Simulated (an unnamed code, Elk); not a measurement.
# FeCo: near-edge spectrum at the Co L3 edge

```
CELL_PARAMETERS angstrom
2.85700 0.00000 0.00000
0.00000 2.85700 0.00000
0.00000 0.00000 2.85700
ATOMIC_POSITIONS crystal
Fe 0.50000 0.50000 0.50000
Co 0.00000 0.00000 0.00000
```

Atoms are numbered in the order listed.

The cell comes from COD entry 9004229, which wasn't checked; take it as a given geometry.

Runs of this kind can end on a higher state of the open shell or of the magnetic order, so this needn't be the ground state of the method.

Theory: DFT, PBE, all-electron APW+lo, Dirac cores, scalar-relativistic bands with second-variational spin-orbit coupling in Elk 11.2.3 with local patches.

The runs use a Γ-centred 10×10×10 k mesh, Fermi–Dirac smearing of 0.272 eV, R·Kmax = 8 on the mean sphere radius, lmax = 10, spin-polarised from start moments Fe1 up, Co2 up, magnetisation along z, ending with a spin moment of 4.28 μB in the cell; the unnamed code's LAPW agrees with Elk's plain run of this crystal in finding no gap and within 0.2 μB a magnetic atom in the moment (where the two part, Elk's levels and gaps are left out); second-variational spin–orbit splittings of p shells run somewhat low.

The Co 2p shell is put among the bands by a local orbital, and Im ε is summed over dipole transitions between independent particles: no core hole and no many-body shifts, Lorentzian width 0.27 eV, then smoothed by a Gaussian of σ = 0.45 eV. The mean is that of the xx, yy and zz components. Energies count from the threshold (the core level to the lowest empty state), 757 eV on the Kohn–Sham scale; measured edges lie higher. Transitions from the deeper spin–orbit partner start 14.9 eV higher and lie outside the range shown. Heights depend on the basis, and the smearing of the occupations adds weight just under the threshold. Peak positions grow less certain, by 1 to 2 eV, past some 12 eV over an onset, and fine ripples come from the finite k mesh.

**Question.** Where do the distinct peaks (prominence of 5 units or more within the range shown) of the orientation-averaged spectrum lie (height, with the largest as 100)?

**Answer.** 1.0 eV (100).

**Question.** Tabulate the spectrum, scaled to 100 at the maximum of the mean.

**Answer.** 
| E − threshold (eV) | mean | E ∥ x | E ∥ y | E ∥ z |
| --- | --- | --- | --- | --- |
| -1.4 | 5 | 5 | 5 | 5 |
| -0.4 | 21 | 22 | 22 | 20 |
| 0.7 | 87 | 87 | 87 | 86 |
| 1.7 | 75 | 74 | 74 | 78 |
| 2.8 | 27 | 27 | 27 | 27 |
| 3.8 | 16 | 16 | 16 | 16 |
| 4.9 | 11 | 11 | 11 | 11 |
| 5.9 | 8 | 8 | 8 | 8 |
| 7.0 | 10 | 10 | 10 | 10 |
| 8.0 | 16 | 16 | 16 | 16 |
| 9.1 | 14 | 14 | 14 | 14 |
| 10.1 | 13 | 13 | 13 | 13 |
| 11.2 | 12 | 12 | 12 | 12 |
| 12.2 | 11 | 12 | 12 | 11 |
| 13.3 | 12 | 13 | 13 | 12 |

Wall times with 2 atoms in the input: unnamed code, 48 s on one thread of Arm Neoverse V1. The hosts were shared, and the unnamed code was a development build.
